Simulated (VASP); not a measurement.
Input of a VASP 6.6.1 run:

The input INCAR:

```
PREC     = Accurate       # precision mode
ENCUT    = 600            # plane-wave cutoff, eV
EDIFF    = 1E-6           # SCF threshold, eV
ISMEAR   = 0              # smearing method
SIGMA    = 0.1            # smearing width, eV
LREAL    = F              # projectors in reciprocal space
LASPH    = T              # aspherical terms in the spheres
NELM     = 100            # most SCF steps
ALGO     = Fast           # electronic algorithm
ISIF     = 3              # what is computed and relaxed
LWAVE    = F              # write WAVECAR
LCHARG   = F              # write CHGCAR
GGA      = PE             # functional
IBRION   = 2              # ionic algorithm
NSW      = 90             # ionic steps
EDIFFG   = -0.02          # ionic threshold
```

KPOINTS

```
regular mesh
0
Gamma
  14 14 14
```

Contents of POSCAR:

```
NbH2
1.0
    0.0000000000      2.2815000000      2.2815000000
    2.2815000000      0.0000000000      2.2815000000
    2.2815000000      2.2815000000      0.0000000000
Nb H
1 2
Direct
    0.0000000000      0.0000000000      0.0000000000
    0.2500000000      0.2500000000      0.2500000000
    0.7500000000      0.7500000000      0.7500000000
```

Potentials or basis: VASP PAW PBE potentials, release 64 (Nb_sv, H).

The run is started by

```sh
$ cat potpaw_PBE.64/Nb_sv/POTCAR potpaw_PBE.64/H/POTCAR > POTCAR
$ mpirun -np 1 vasp_std > vasp.out
```

(1) What does it give for the relaxed volume?

(2) What does it give for the space group after relaxing (to 0.05 Å)?

Results:

(1) 7.87 Å³/atom.

(2) Fm-3m (No. 225).

Run time: the PBE cell relaxation behind this (3 atoms in its input) needed 96 s of wall time on one MPI rank of Intel Xeon Platinum 8259CL (Skylake/Cascade Lake). The host was shared with other jobs, which can slow a run.
